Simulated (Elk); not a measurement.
## Density of states of Rb

```cif
data_structure
_symmetry_space_group_name_H-M 'I4/mmm'
_symmetry_Int_Tables_number 139
_cell_length_a 5.0683
_cell_length_b 5.0683
_cell_length_c 7.4497
_cell_angle_alpha 90.000
_cell_angle_beta 90.000
_cell_angle_gamma 90.000
_cell_volume 191.36
loop_
_atom_site_label
_atom_site_type_symbol
_atom_site_symmetry_multiplicity
_atom_site_Wyckoff_symbol
_atom_site_fract_x
_atom_site_fract_y
_atom_site_fract_z
_atom_site_occupancy
Rb1 Rb 2 a 0.00000 0.00000 0.00000 1
```

The runs use the primitive cell with vectors (-2.534, 2.534, 3.725), (2.534, -2.534, 3.725), (2.534, 2.534, -3.725) Å, to which the k mesh refers.

The cell is the one relaxed in the Materials Project (mp-975519), not relaxed further here; entries there can be hypothetical.

These are results of DFT, PBE, all-electron APW+lo, Dirac cores, scalar-relativistic bands (Elk 11.2.3 with local patches), not measurements.

The runs use a Γ-centred 8×8×8 k mesh, Fermi–Dirac smearing of 0.0272 eV, R·Kmax = 8 on the mean sphere radius, lmax = 10, no spin polarisation; local orbitals for empty d or f shells were added to the species files; no run of a second program bears this one out, and levels, gaps and moments can depend on Elk's basis and start.

(1) Which of the resolved shells contributes most within 0.3 eV of the Fermi level?

(2) Tabulate the density of states.

Answers

(1) Rb s, with 3 % of all states there; Rb p follows with 2 %.

(2) States per eV and cell, averaged over 0.6 eV, from -2.1 to 5.3 eV, with energies (bin centres) from the Fermi level; empty bins are left out. The partial columns, the largest 4 alone, are parts inside the muffin-tin spheres by angular momentum, or the part between the spheres (interstitial), summed over atoms of an element.
```json
{"E (eV)": "-1.9", "total": "0.06", "interstitial": "0.06", "Rb d": "0.00", "Rb p": "0.00", "Rb s": "0.00"}
{"E (eV)": "-1.3", "total": "0.34", "interstitial": "0.32", "Rb d": "0.00", "Rb p": "0.00", "Rb s": "0.02"}
{"E (eV)": "-0.7", "total": "0.59", "interstitial": "0.55", "Rb d": "0.00", "Rb p": "0.01", "Rb s": "0.02"}
{"E (eV)": "-0.1", "total": "0.91", "interstitial": "0.85", "Rb d": "0.01", "Rb p": "0.02", "Rb s": "0.03"}
{"E (eV)": "0.5", "total": "1.17", "interstitial": "1.08", "Rb d": "0.03", "Rb p": "0.03", "Rb s": "0.03"}
{"E (eV)": "1.0", "total": "1.18", "interstitial": "1.08", "Rb d": "0.05", "Rb p": "0.04", "Rb s": "0.01"}
{"E (eV)": "1.6", "total": "2.17", "interstitial": "1.94", "Rb d": "0.16", "Rb p": "0.06", "Rb s": "0.01"}
{"E (eV)": "2.2", "total": "1.93", "interstitial": "1.68", "Rb d": "0.21", "Rb p": "0.03", "Rb s": "0.01"}
{"E (eV)": "2.8", "total": "1.41", "interstitial": "1.18", "Rb d": "0.20", "Rb p": "0.01", "Rb s": "0.01"}
{"E (eV)": "3.3", "total": "2.47", "interstitial": "2.00", "Rb d": "0.40", "Rb p": "0.03", "Rb s": "0.04"}
{"E (eV)": "3.9", "total": "2.24", "interstitial": "1.78", "Rb d": "0.40", "Rb p": "0.03", "Rb s": "0.02"}
{"E (eV)": "4.5", "total": "2.43", "interstitial": "1.84", "Rb d": "0.50", "Rb p": "0.03", "Rb s": "0.04"}
{"E (eV)": "5.1", "total": "2.35", "interstitial": "1.60", "Rb d": "0.69", "Rb p": "0.02", "Rb s": "0.05"}
```

Run time: the Elk run behind this took 3.3 min (wall time) on one thread of Arm Neoverse N1. Launch command: `OMP_NUM_THREADS=1 elk`. The host was shared with other jobs, which can slow a run.
